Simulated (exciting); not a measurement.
Set up this calculation in exciting sodium, as an ASE script.

```yaml
Task: band structure
Functional: XPBE
Potentials_or_basis: all-electron LAPW+lo, shipped species files, valence relativity iora*
rgkmax: 6.8
k_mesh: 7 × 7 × 3
Occupations: gaussian, width 0.05 eV
Spin: no spin polarisation
outputlevel: normal
gmaxvr_cutoff_of_density_and_potential: 14 1/bohr
lmaxapw_and_lmaxmat: 10
lmaxvr: 8
nempty: 12
Valence_relativity: iora*
epsengy: 1e-05 Ha
epspot: 1e-05 Ha
maxscl: 60
Muffin-tin_radii: Te 2.3, Si 2.0 bohr
```

The structure of SiTe2 lies in SiTe2.cif:

```cif
data_SiTe2
_cell_length_a 3.64192984
_cell_length_b 3.64192984
_cell_length_c 6.78377503
_cell_angle_alpha 90.00000000
_cell_angle_beta 90.00000000
_cell_angle_gamma 120.00000000
_space_group_name_H-M_alt 'P-3m1'
_space_group_name_Hall '-P 3 2"'
_space_group_IT_number 164
loop_
_space_group_symop_operation_xyz
'x,y,z'
'-x,-y,-z'
'-y,x-y,z'
'y,-x+y,-z'
'-x+y,-x,z'
'x-y,x,-z'
'y,x,-z'
'-y,-x,z'
'x-y,-y,-z'
'-x+y,y,z'
'-x,-x+y,-z'
'x,x-y,z'
loop_
_atom_site_label
_atom_site_type_symbol
_atom_site_symmetry_multiplicity
_atom_site_Wyckoff_symbol
_atom_site_fract_x
_atom_site_fract_y
_atom_site_fract_z
_atom_site_occupancy
Te1 Te 2 d 0.6666666667 0.3333333333 0.2265916000 1
Si1 Si 1 a 0.0000000000 0.0000000000 0.0000000000 1
```

The cell comes from a database or a generator and needn't be the stable form of this composition.

The cell isn't the ideal one: volume scaled by 0.88.

One way to write it, as run:

run_exciting.py

```python
import subprocess
import xml.etree.ElementTree as ET
from ase.io import read
from ase.units import Bohr

atoms = read("SiTe2.cif")
import spglib
from ase import Atoms
cell, positions, numbers = spglib.find_primitive((atoms.cell[:], atoms.get_scaled_positions(), atoms.numbers), symprec=1e-5)
atoms = Atoms(numbers, cell=cell, scaled_positions=positions, pbc=True)
rmt = {'Te': 2.3, 'Si': 2.0}  # bohr
tasks = """
<groundstate do="fromscratch" ngridk="7 7 3" rgkmax="6.8" gmaxvr="14" lmaxapw="10" lmaxmat="10" lmaxvr="8" stype="Gaussian" swidth="0.00183747" nempty="12" ValenceRelativity="iora*" epsengy="1e-05" epspot="1e-05" maxscl="60" outputlevel="normal">
  <libxc exchange="XC_GGA_X_XPBE" correlation="XC_GGA_C_XPBE"/>
</groundstate>
<properties>
  <bandstructure>
    <plot1d>
      <path steps="60">
        <point coord="0 0 0" label="G"/>
        <point coord="0.5 0 0" label="M"/>
        <point coord="0.3333333333 0.3333333333 0" label="K"/>
        <point coord="0 0 0" label="G"/>
        <point coord="0 0 0.5" label="A"/>
        <point coord="0.5 0 0.5" label="L"/>
        <point coord="0.3333333333 0.3333333333 0.5" label="H"/>
        <point coord="0 0 0.5" label="A" breakafter="true"/>
        <point coord="0.5 0 0.5" label="L"/>
        <point coord="0.5 0 0" label="M" breakafter="true"/>
        <point coord="0.3333333333 0.3333333333 0" label="K"/>
        <point coord="0.3333333333 0.3333333333 0.5" label="H"/>
      </path>
    </plot1d>
  </bandstructure>
</properties>
"""

root = ET.Element("input")
ET.SubElement(root, "title").text = "SiTe2"
structure = ET.SubElement(root, "structure", speciespath="./", tshift="false")
crystal = ET.SubElement(structure, "crystal", scale="1.0")
for vector in atoms.cell / Bohr:
    ET.SubElement(crystal, "basevect").text = " ".join(f"{x:.12f}" for x in vector)
symbols = atoms.get_chemical_symbols()
for element in dict.fromkeys(symbols):
    species = ET.SubElement(structure, "species", speciesfile=element + ".xml", rmt=str(rmt[element]))
    for symbol, position in zip(symbols, atoms.get_scaled_positions(wrap=False)):
        if symbol == element:
            ET.SubElement(species, "atom", coord=" ".join(f"{x:.12f}" for x in position))
root.extend(ET.fromstring("<tasks>" + tasks + "</tasks>"))
ET.indent(root)
ET.ElementTree(root).write("input.xml")
subprocess.run(["exciting_smp"], check=True)
```

Potentials or basis: all-electron LAPW+lo, shipped species files, valence relativity iora*.

The run is started by

```bash
$ OMP_NUM_THREADS=1 python run_exciting.py
```

It gave:

```
All electrons inside the program's atomic spheres : Te 49.08; Si 11.71 (radii Te 2.3, Si 2.0 bohr)
```

Run time: 110 s on 1 thread of Arm Neoverse V1, with other jobs on the host, peak memory 0.18 GiB.
